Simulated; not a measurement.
**La vacancy in LaI, calculated**

All numbers are calculated (PBEsol, no spin polarisation, no spin-orbit coupling; PAW set soft_2, 420 eV, k-mesh 3×3×3), not measured.

The relaxed host crystal (no gap at this level of theory):

```
La I
1.0
     3.91767    0.00000    0.00000
    -1.95883    3.39280    0.00000
     0.00000    0.00000    9.42896
La I
2 2
Direct
  0.00000 0.00000 0.00000
  0.00000 0.00000 0.50000
  0.33333 0.66667 0.25000
  0.66667 0.33333 0.75000
```

Supercell of 32 atoms, rows of the matrix [[3,1,0],[-1,-3,0],[-1,1,-1]] times the cell vectors; La vacancy at (0.000, 0.000, 0.000) in fractions of the cell above. Atoms are relaxed at the host's cell.

Distances from the empty La site (Å), by shell of the perfect crystal:

```csv
shell,perfect crystal,"relaxed, charge 0"
6 I,3.27,3.22 (3.21 to 3.23)
6 La,3.92,3.98
```

| charge | gap of the cell on the mesh (eV) |
| --- | --- |
| 0 | 0.00 |

Formation energy of the neutral defect: 0.91 eV, taking atoms from and to the elements' standard states (no corrections for gases), so it belongs to those chemical potentials alone.

Caveats: small supercell, so energies and levels can be off by tenths of an eV; the atoms kept the symmetry of the start, so a distorted state could lie lower.

Wall times, where recorded: PBEsol cell relaxation (4 atoms), 9.1 s; PBEsol single point (32 atoms), 21 s; PBEsol relaxation (31 atoms), 3.1 min. They ran on 8 threads of Intel Xeon Platinum 8259CL (Skylake/Cascade Lake). The times give a sense of scale, and aren't a controlled comparison. The machines were shared, and the program was a development build.
